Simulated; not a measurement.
## SiO$_{2}$ (P3_221)

All numbers below come from DFT r2SCAN, scalar-relativistic, plane waves, PAW.

Plane waves to 500 eV, a k mesh through Γ of 6×6×4 on the computed 9-atom cell and Gaussian smearing (0.02 eV); no spin polarisation.

The structure is relaxed at this level of theory with its symmetry kept.

It takes space group P3_221 (No. 154, trigonal). The conventional cell has a = 4.924 Å, b = 4.924 Å, c = 5.418 Å, α = 90.00°, β = 90.00°, γ = 120.00°. Si (site symmetry 2) is surrounded by 4 O at 1.61 to 1.62 Å. Around O (site symmetry 1) lie 2 Si at 1.61 to 1.62 Å.

| Property | Result |
| --- | --- |
| Volume per atom | 12.64 Å³ |
| Formation energy from the elements' standard states (uncorrected) | -3.021 eV/atom |
| Generalised Kohn–Sham band gap | 6.59 eV, indirect from K to Γ |
| Löwdin character of the top 1 eV of the valence band | O 2p 97 % |
| Löwdin character of the lowest 1 eV of the conduction band | Si 3s 43 %, O 2s 21 %, Si 3p 15 %, unprojected 16 % |
| Electron masses at the edge by Cartesian direction of the standard setting (m_e; degenerate bands sorted by energy; no spin-orbit coupling) | x: 0.50; y: 0.50; z: 0.49 |
| Hole masses at the edge by Cartesian direction of the standard setting (m_e; degenerate bands sorted by energy; no spin-orbit coupling) | x: 8.2; y: 8.2; z: 1.5 |
| Bulk modulus | 38 GPa |
| Its pressure derivative | 5.7 |
| Bader charges (e) | Si (3 in the cell) 3.37, O (6 in the cell) -1.68 |

Cost: 8 runs of about 15 core-minutes in all, on Intel Xeon Platinum 8488C (Sapphire Rapids) (shared hosts).